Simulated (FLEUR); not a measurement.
Runs of FLEUR MaX-R8.1 (later development tree) on PbO (Litharge). It takes space group P4/nmm (No. 129, tetragonal). Conventional cell: a = 3.990 Å, b = 3.990 Å, c = 5.010 Å, α = 90.00°, β = 90.00°, γ = 90.00°. Pb (site symmetry 4mm) has 4 O at 2.33 Å as nearest neighbours. Around O (site symmetry -4m2) lie 4 Pb at 2.33 Å. 

```tsv
task	level	spin	k mesh	gmax	muffin-tin radii	max iterations	mixing factor	mixer	kmax	gap on the mesh (eV)	V0 of scaled cells (Å³/atom)	B0 (GPa)
equation of state	PBEsol	off	7 × 7 × 6	14.3 1/bohr	Pb 2.4, O 1.56 bohr	-	-	-	4.62 1/bohr	-	(a)	(b)
equation of state	LDA	off	7 × 7 × 6	14.3 1/bohr	Pb 2.4, O 1.56 bohr	-	-	-	4.62 1/bohr	-	19.10	92
band structure	PBEsol	off	7 × 7 × 6	13.9 1/bohr	Pb 2.47, O 1.61 bohr	60	0.05	Anderson	4.47 1/bohr	1.36	-	-
band structure	LDA	off	7 × 7 × 6	13.9 1/bohr	Pb 2.47, O 1.61 bohr	60	0.05	Anderson	4.47 1/bohr	(c)	-	-
band structure	PBE	off	7 × 7 × 6	13.9 1/bohr	Pb 2.47, O 1.61 bohr	60	0.05	Anderson	4.47 1/bohr	1.41	-	-
band structure	r2SCAN	off	7 × 7 × 6	13.9 1/bohr	Pb 2.47, O 1.61 bohr	80	0.05	Anderson	4.47 1/bohr	1.72	-	-
single point	PBEsol	off	7 × 7 × 6	14.3 1/bohr	Pb 2.4, O 1.56 bohr	60	0.05	Anderson	4.62 1/bohr	1.36	-	-
equation of state	PBE	off	7 × 7 × 6	13.9 1/bohr	Pb 2.4, O 1.56 bohr	-	-	-	4.49 1/bohr	-	20.70	73
single point	PBE	off	7 × 7 × 6	13.9 1/bohr	Pb 2.4, O 1.56 bohr	60	0.05	Anderson	4.49 1/bohr	1.41	-	-
```

Alike in all rows: potentials or basis all-electron, FLAPW; cell as given; smearing fermi-dirac 0.05 eV.

Question: Estimate the missing entries.

Answer: (a) 19.73; (b) 84; (c) 1.39.

Caveats: spin-orbit coupling is left out, which as a rule narrows the gap of such compounds by several tenths of an eV (some runs); the mesh misses the band edges, which the band path finds closer together (some runs); the cell was scaled at fixed shape and fractional positions, which overstates the stiffness of a crystal with free parameters, most of all of layers and chains (some runs); an odd mesh through Γ misses points on the zone boundary, where band edges often lie (some runs); the meta-GGA is that of a development version, with a GGA for the radial functions and cores and without core tails (some runs).

A k mesh can miss the band edges, and the runs leave out spin-orbit coupling on Pb.

Not every run made on this cell is shown here.

Wall time of the runs with 4 atoms in the input, where recorded: r2SCAN band structure, 57 s on 4 MPI ranks; PBEsol band structure, 86 s on 4 MPI ranks; PBEsol single point, 2.8 min on 4 MPI ranks; LDA band structure, 3.4 min on one thread; PBE single point, 4.4 min on one thread; PBE band structure, 4.6 min on one thread. They ran on various Arm Neoverse and Intel Xeon processors. Launch command of the longest: `inpgen -f crystal.txt -profile fastHighL; fleur_MPI; fleur_MPI (bands)`. This isn't a like-for-like benchmark. The hosts were shared with other jobs.
